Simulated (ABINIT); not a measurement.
# BaF2 (P6_3/mmc) in ABINIT: reference runs

Reference runs on BaF2: the cell as given.

Program: ABINIT 10.8.3 (patched build). These are calculated values, not measurements. Logs are shortened: lines on timing, memory, paths and dates and some standing lists are left out, and cuts for length are marked. The log counts tension as positive stress, the text compression.

## 1. The crystal as given

It takes space group P6_3/mmc (No. 194, hexagonal). Conventional cell: a = 4.455 Å, b = 4.455 Å, c = 6.217 Å, α = 90.00°, β = 90.00°, γ = 120.00°. Ba (site symmetry -6m2) is surrounded by 3 F at 2.57 Å. F (site symmetry -6m2) has 3 Ba at 2.57 Å as nearest neighbours. Around F (site symmetry -3m) lie 6 Ba at 3.01 Å and 8 F at 3.01 to 3.11 Å.

The cell comes from a database or a generator and needn't be the stable form of this composition.

## 2. Single point, PBEsol

run.abi reads:

```
# Pseudopotentials
pp_dirpath "./"
pseudos "Ba.upf, F.upf"

# Structure
acell 3*1.0
rprim
     8.4194677590     0.0000000000     0.0000000000
    -4.2097338795     7.2914729658     0.0000000000
     0.0000000000     0.0000000000    11.7478037072
ntypat 2
znucl 56 9
natom 6
typat 1 1 2 2 2 2
xcart
     2.2276952332     1.2861604423     4.6625025000
    -0.0000000002     2.5723208851     1.5541675000
    -0.0000000002     2.5723208851     4.6625025000
     2.2276952332     1.2861604423     1.5541675000
     0.0000000000     0.0000000000     0.0000000000
     0.0000000000     0.0000000000     3.1083350000 Angstrom

# Plane-wave basis
ecut 1142.878222 eV

# k points
kptopt 1
ngkpt 7 7 5
nshiftk 1
shiftk 0.0 0.0 0.0

# Exchange and correlation
ixc -116133

# Bands and occupations
nband 29
occopt 3
tsmear 0.00183747

# SCF cycle
nstep 100
tolvrs 1.0e-10

# Output
iomode 3
prtwf 0
prtden 0
prteig 0
prtebands 0
```

Potentials or basis: PseudoDojo NC SR PBEsol v0.4.1 standard.

Command:

```console
> mpirun --bind-to none -np 4 abinit run.abi > log 2>&1
```

run.abo:

```text
.Version 10.8.3 of ABINIT
 Symmetries : space group P6_3/m m c (#194); Bravais hP (primitive hexag.)
================================================================================
 Values of the parameters that define the memory need of the present run
     intxc =       0    ionmov =       0      iscf =       7    lmnmax =       6
     lnmax =       6     mgfft =      72  mpssoang =       3    mqgrid =    3428
     natom =       6  nloc_mem =       1    nspden =       1   nspinor =       1
    nsppol =       1      nsym =      24    n1xccc =    2501    ntypat =       2
    occopt =       3   xclevel =       2
       mpw =        9424          nfft =      180000          nkpt =          24
================================================================================
================================================================================

--------------------------------------------------------------------------------
------------- Echo of variables that govern the present computation ------------
--------------------------------------------------------------------------------
 -outvars: echo values of preprocessed input variables --------
            acell      1.0000000000E+00  1.0000000000E+00  1.0000000000E+00 Bohr
              amu      1.37327000E+02  1.89984032E+01
             ecut      4.20000000E+01 Hartree
              ixc     -116133
         kptrlatt        7    0    0      0    7    0      0    0    5
          kptrlen      5.87390185E+01
            natom           6
            nband          29
            ngfft          50      50      72
             nkpt          24
            nstep         100
             nsym          24
           ntypat           2
           occopt           3
           prtden           0
        prtebands           0
           prteig           0
            prtwf           0
            rprim      8.4194677590E+00  0.0000000000E+00  0.0000000000E+00
                      -4.2097338795E+00  7.2914729658E+00  0.0000000000E+00
                       0.0000000000E+00  0.0000000000E+00  1.1747803707E+01
          spgroup         194
           tolvrs      1.00000000E-10
           tsmear      1.83747000E-03 Hartree
            typat      1  1  2  2  2  2
           xangst      2.2276952322E+00  1.2861604429E+00  4.6625024989E+00
                       7.5680944549E-10  2.5723208845E+00  1.5541675011E+00
                       7.5680944549E-10  2.5723208845E+00  4.6625024989E+00
                       2.2276952322E+00  1.2861604429E+00  1.5541675011E+00
                       7.5680938498E-10  1.3004845628E-09  2.1027215757E-09
                       7.5680938498E-10  1.3004845628E-09  3.1083350000E+00
            xcart      4.2097338809E+00  2.4304909911E+00  8.8108527844E+00
                       1.4301625815E-09  4.8609819797E+00  2.9369509308E+00
                       1.4301625815E-09  4.8609819797E+00  8.8108527844E+00
                       4.2097338809E+00  2.4304909911E+00  2.9369509308E+00
                       1.4301624671E-09  2.4575596547E-09  3.9735678970E-09
                       1.4301624671E-09  2.4575596547E-09  5.8739018576E+00
             xred      6.6666666701E-01  3.3333333367E-01  7.5000000034E-01
                       3.3333333367E-01  6.6666666700E-01  2.5000000034E-01
                       3.3333333367E-01  6.6666666700E-01  7.5000000034E-01
                       6.6666666701E-01  3.3333333367E-01  2.5000000034E-01
                       3.3838661502E-10  3.3704570616E-10  3.3823921441E-10
                       3.3838661502E-10  3.3704570616E-10  5.0000000034E-01
            znucl       56.00000    9.00000

================================================================================

 chkinp: Checking input parameters for consistency.

================================================================================
== DATASET  1 ==================================================================

--- !DatasetInfo
iteration_state: {dtset: 1, }
dimensions: {natom: 6, nkpt: 24, mband: 29, nsppol: 1, nspinor: 1, nspden: 1, mpw: 9424, }
cutoff_energies: {ecut:  42.0, pawecutdg:  -1.0, }
electrons: {nelect:   4.80000000E+01, charge:   0.00000000E+00, occopt:   3.00000000E+00, tsmear:   1.83747000E-03, }
meta: {optdriver: 0, ionmov: 0, optcell: 0, iscf: 7, paral_kgb: 0, }
...

 Real(R)+Recip(G) space primitive vectors, cartesian coordinates (Bohr,Bohr^-1):
 R(1)=  8.4194678  0.0000000  0.0000000  G(1)=  0.1187724  0.0685733  0.0000000
 R(2)= -4.2097339  7.2914730  0.0000000  G(2)=  0.0000000  0.1371465  0.0000000
 R(3)=  0.0000000  0.0000000 11.7478037  G(3)=  0.0000000  0.0000000  0.0851223
 Unit cell volume ucvol=  7.2120145E+02 bohr^3
 Angles (23,13,12)=  9.00000000E+01  9.00000000E+01  1.20000000E+02 degrees

 getcut: wavevector=  0.0000  0.0000  0.0000  ngfft=  50  50  72
         ecut(hartree)=     42.000   => boxcut(ratio)=   2.03616

--- Pseudopotential description ------------------------------------------------
- pspini: atom type   1  psp file is ./Ba.upf
12 -116133 2 -1 1936                          pspcod,pspxc,lmax,lloc,mmax
     nproj     2     2     2

- pspini: atom type   2  psp file is ./F.upf
12 -116133 2 -1 832                           pspcod,pspxc,lmax,lloc,mmax
     nproj     2     2     1

   3.47238422E+03                                ecore*ucvol(ha*bohr**3)
--------------------------------------------------------------------------------

================================================================================

--- !BeginCycle
iteration_state: {dtset: 1, }
solver: {iscf: 7, nstep: 100, nline: 4, wfoptalg: 0, }
tolerances: {tolvrs: 1.00E-10, }
...

     iter   Etot(hartree)      deltaE(h)  residm     vres2
 ETOT  1  -154.54908221193    -1.545E+02 1.941E-01 8.058E+02
 ETOT  2  -154.73601994146    -1.869E-01 9.680E-03 5.226E+02
 ETOT  3  -154.89647927419    -1.605E-01 6.956E-03 6.159E+01
 ETOT  4  -154.90759133342    -1.111E-02 3.009E-03 7.201E-01
 ETOT  5  -154.90773231003    -1.410E-04 6.124E-04 2.628E-02
 ETOT  6  -154.90773344011    -1.130E-06 2.601E-04 4.907E-03
 ETOT  7  -154.90773372725    -2.871E-07 3.403E-04 1.306E-03
 ETOT  8  -154.90773403395    -3.067E-07 9.636E-05 9.750E-06
 ETOT  9  -154.90773403511    -1.155E-09 2.711E-04 3.051E-07
 ETOT 10  -154.90773403515    -3.692E-11 6.582E-05 1.081E-08
 ETOT 11  -154.90773403514     2.302E-12 1.680E-04 9.370E-10
 ETOT 12  -154.90773403515    -2.018E-12 3.627E-05 5.422E-12

 At SCF step   12       vres2   =  5.42E-12 < tolvrs=  1.00E-10 =>converged.

 Cartesian components of stress tensor (hartree/bohr^3)
  sigma(1 1)=  1.58624730E-04  sigma(3 2)=  0.00000000E+00
  sigma(2 2)=  1.58624730E-04  sigma(3 1)=  0.00000000E+00
  sigma(3 3)=  9.98679535E-05  sigma(2 1)=  0.00000000E+00

--- !ResultsGS
iteration_state: {dtset: 1, }
comment   : Summary of ground state results
lattice_vectors:
- [  8.4194678,   0.0000000,   0.0000000, ]
- [ -4.2097339,   7.2914730,   0.0000000, ]
- [  0.0000000,   0.0000000,  11.7478037, ]
lattice_lengths: [   8.41947,    8.41947,   11.74780, ]
lattice_angles: [ 90.000,  90.000, 120.000, ] # degrees, (23, 13, 12)
lattice_volume:   7.2120145E+02
convergence: {deltae: -2.018E-12, res2:  5.422E-12, residm:  3.627E-05, diffor: null, }
etotal    :  -1.54907734E+02
entropy   :   0.00000000E+00
fermie    :   2.17994592E-01
cartesian_stress_tensor: # hartree/bohr^3
- [  1.58624730E-04,   0.00000000E+00,   0.00000000E+00, ]
- [  0.00000000E+00,   1.58624730E-04,   0.00000000E+00, ]
- [  0.00000000E+00,   0.00000000E+00,   9.98679535E-05, ]
pressure_GPa:  -4.0907E+00
xred      :
- [  6.6667E-01,   3.3333E-01,   7.5000E-01, Ba]
- [  3.3333E-01,   6.6667E-01,   2.5000E-01, Ba]
- [  3.3333E-01,   6.6667E-01,   7.5000E-01,  F]
- [  6.6667E-01,   3.3333E-01,   2.5000E-01,  F]
- [  3.3839E-10,   3.3705E-10,   3.3824E-10,  F]
- [  3.3839E-10,   3.3705E-10,   5.0000E-01,  F]
cartesian_forces: # hartree/bohr
- [  1.06817145E-26,  -6.43790109E-27,  -0.00000000E+00, ]
- [  1.10654886E-26,  -6.21632896E-27,  -0.00000000E+00, ]
- [  1.10015263E-26,  -6.25325765E-27,   1.79065733E-31, ]
- [  1.10015263E-26,  -6.25325765E-27,  -1.79065733E-31, ]
- [ -5.46238571E-26,  -4.41420904E-26,  -0.00000000E+00, ]
- [  1.08736015E-26,   6.93028358E-26,  -0.00000000E+00, ]
force_length_stats: {min:   1.24717919E-26, max:   7.02302635E-26, mean:   3.18089682E-26, }
...

 Integrated electronic density in atomic spheres:
 ------------------------------------------------
 Atom  Sphere_radius  Integrated_density
    1        2.00000          5.23318638
    2        2.00000          5.23318638
    3        2.00000          7.03061351
    4        2.00000          7.03061351
    5        2.00000          6.96500555
    6        2.00000          6.96500555
================================================================================

 ----iterations are completed or convergence reached----

 Mean square residual over all n,k,spin=   22.682E-08; max=  36.273E-06
 reduced coordinates (array xred) for    6 atoms
       0.666666667005      0.333333333670      0.750000000338
       0.333333333672      0.666666667004      0.250000000338
       0.333333333672      0.666666667004      0.750000000338
       0.666666667005      0.333333333670      0.250000000338
       0.000000000338      0.000000000337      0.000000000338
       0.000000000338      0.000000000337      0.500000000338
 rms dE/dt=  1.8382E-25; max dE/dt=  5.5145E-25; dE/dt below (all hartree)
    1       0.000000000000      0.000000000000      0.000000000000
    2      -0.000000000000      0.000000000000      0.000000000000
    3      -0.000000000000      0.000000000000     -0.000000000000
    4      -0.000000000000      0.000000000000      0.000000000000
    5       0.000000000000      0.000000000000      0.000000000000
    6       0.000000000000     -0.000000000000      0.000000000000

 cartesian coordinates (angstrom) at end:
    1      2.22769523224319     1.28616044290016     4.66250249894864
    2      0.00000000075681     2.57232088449984     1.55416750105136
    3      0.00000000075681     2.57232088449984     4.66250249894864
    4      2.22769523224319     1.28616044290016     1.55416750105136
    5      0.00000000075681     0.00000000130048     0.00000000210272
    6      0.00000000075681     0.00000000130048     3.10833500000000

 cartesian forces (hartree/bohr) at end:
    1      0.00000000000000    -0.00000000000000    -0.00000000000000
    2      0.00000000000000    -0.00000000000000    -0.00000000000000
    3      0.00000000000000    -0.00000000000000     0.00000000000000
    4      0.00000000000000    -0.00000000000000    -0.00000000000000
    5     -0.00000000000000    -0.00000000000000    -0.00000000000000
    6      0.00000000000000     0.00000000000000    -0.00000000000000
 frms,max,avg= 2.4141153E-26 6.9302836E-26   0.000E+00  0.000E+00  0.000E+00 h/b

 cartesian forces (eV/Angstrom) at end:
    1      0.00000000000000    -0.00000000000000    -0.00000000000000
    2      0.00000000000000    -0.00000000000000    -0.00000000000000
    3      0.00000000000000    -0.00000000000000     0.00000000000000
    4      0.00000000000000    -0.00000000000000    -0.00000000000000
    5     -0.00000000000000    -0.00000000000000    -0.00000000000000
    6      0.00000000000000     0.00000000000000    -0.00000000000000
 frms,max,avg= 1.2413880E-24 3.5636951E-24   0.000E+00  0.000E+00  0.000E+00 e/A
 length scales=  1.000000000000  1.000000000000  1.000000000000 bohr
              =  0.529177210544  0.529177210544  0.529177210544 angstroms
 Fermi (or HOMO) energy (hartree) =   0.21799   Average Vxc (hartree)=  -0.36508
 Eigenvalues (hartree) for nkpt=  24  k points:
 kpt#   1, nband= 29, wtk=  0.00408, kpt=  0.0000  0.0000  0.0000 (reduced coord)
  -0.80302   -0.79450   -0.64554   -0.64200   -0.60638   -0.60612   -0.27144   -0.25095
  -0.25095   -0.24283   -0.24283   -0.23759   -0.00162   -0.00162    0.02013    0.02013
   0.02150    0.03354    0.04180    0.05675    0.05675    0.07827    0.07827    0.08922
   0.30139    0.33927    0.33927    0.38689    0.39092
      occupation numbers for kpt#   1
   2.00000    2.00000    2.00000    2.00000    2.00000    2.00000    2.00000    2.00000
   2.00000    2.00000    2.00000    2.00000    2.00000    2.00000    2.00000    2.00000
   2.00000    2.00000    2.00000    2.00000    2.00000    2.00000    2.00000    2.00000
   0.00000    0.00000    0.00000    0.00000    0.00000
 prteigrs : prtvol=0 or 1, do not print more k-points.

--- !EnergyTerms
iteration_state     : {dtset: 1, }
comment             : Components of total free energy in Hartree
kinetic             :  7.74386747302538E+01
hartree             :  3.61303161241464E+01
xc                  : -3.50678744686324E+01
Ewald energy        : -1.13476044288462E+02
psp_core            :  4.81472164737798E+00
local_psp           : -1.21241041179200E+02
non_local_psp       : -3.50648660062962E+00
internal            : -1.54907734035145E+02
'-kT*entropy'       :  3.75884612436870E-15
total_energy        : -1.54907734035145E+02
total_energy_eV     : -4.21525418332004E+03
band_energy         : -1.01810236899519E+01
...

 Cartesian components of stress tensor (hartree/bohr^3)
  sigma(1 1)=  1.58624730E-04  sigma(3 2)=  0.00000000E+00
  sigma(2 2)=  1.58624730E-04  sigma(3 1)=  0.00000000E+00
  sigma(3 3)=  9.98679535E-05  sigma(2 1)=  0.00000000E+00

-Cartesian components of stress tensor (GPa)         [Pressure= -4.0907E+00 GPa]
- sigma(1 1)=  4.66690069E+00  sigma(3 2)=  0.00000000E+00
- sigma(2 2)=  4.66690068E+00  sigma(3 1)=  0.00000000E+00
- sigma(3 3)=  2.93821663E+00  sigma(2 1)=  0.00000000E+00

== END DATASET(S) ==============================================================
================================================================================

 -outvars: echo values of variables after computation  --------
            acell      1.0000000000E+00  1.0000000000E+00  1.0000000000E+00 Bohr
           etotal     -1.5490773404E+02
            fcart      1.0681714454E-26 -6.4379010858E-27 -0.0000000000E+00
                       1.1065488626E-26 -6.2163289643E-27 -0.0000000000E+00
                       1.1001526264E-26 -6.2532576512E-27  1.7906573288E-31
                       1.1001526264E-26 -6.2532576512E-27 -1.7906573288E-31
                      -5.4623857146E-26 -4.4142090428E-26 -0.0000000000E+00
                       1.0873601540E-26  6.9302835780E-26 -0.0000000000E+00
            rprim      8.4194677590E+00  0.0000000000E+00  0.0000000000E+00
                      -4.2097338795E+00  7.2914729658E+00  0.0000000000E+00
                       0.0000000000E+00  0.0000000000E+00  1.1747803707E+01
           strten      1.5862473020E-04  1.5862472990E-04  9.9867953475E-05
                       0.0000000000E+00  0.0000000000E+00  0.0000000000E+00
           xangst      2.2276952322E+00  1.2861604429E+00  4.6625024989E+00
                       7.5680944549E-10  2.5723208845E+00  1.5541675011E+00
                       7.5680944549E-10  2.5723208845E+00  4.6625024989E+00
                       2.2276952322E+00  1.2861604429E+00  1.5541675011E+00
                       7.5680938498E-10  1.3004845628E-09  2.1027215757E-09
                       7.5680938498E-10  1.3004845628E-09  3.1083350000E+00
             xred      6.6666666701E-01  3.3333333367E-01  7.5000000034E-01
                       3.3333333367E-01  6.6666666700E-01  2.5000000034E-01
                       3.3333333367E-01  6.6666666700E-01  7.5000000034E-01
                       6.6666666701E-01  3.3333333367E-01  2.5000000034E-01
                       3.3838661502E-10  3.3704570616E-10  3.3823921441E-10
                       3.3838661502E-10  3.3704570616E-10  5.0000000034E-01
 Calculation completed.
```

Run time: 55 s. Hardware: 4 MPI ranks of Intel Xeon 6975P-C (Granite Rapids), shared host; peak memory 0.52 GiB.

Results:

| Quantity | Value |
| --- | --- |
| Free energy | -4215.2542 eV |
| Pressure | -4.1 GPa |
| Band gap on the k mesh | 5.77 eV, direct |
| Valence electrons inside the program's atomic spheres | Ba 5.23; F 7.03, 6.96 |

Caveat: this set's barium file shifts pressures by 1 GPa against other sets; this release of the barium file is off; spin-orbit coupling is left out, which moves the levels of the heavy elements; an odd mesh through Γ misses points on the zone boundary, where band edges often lie.
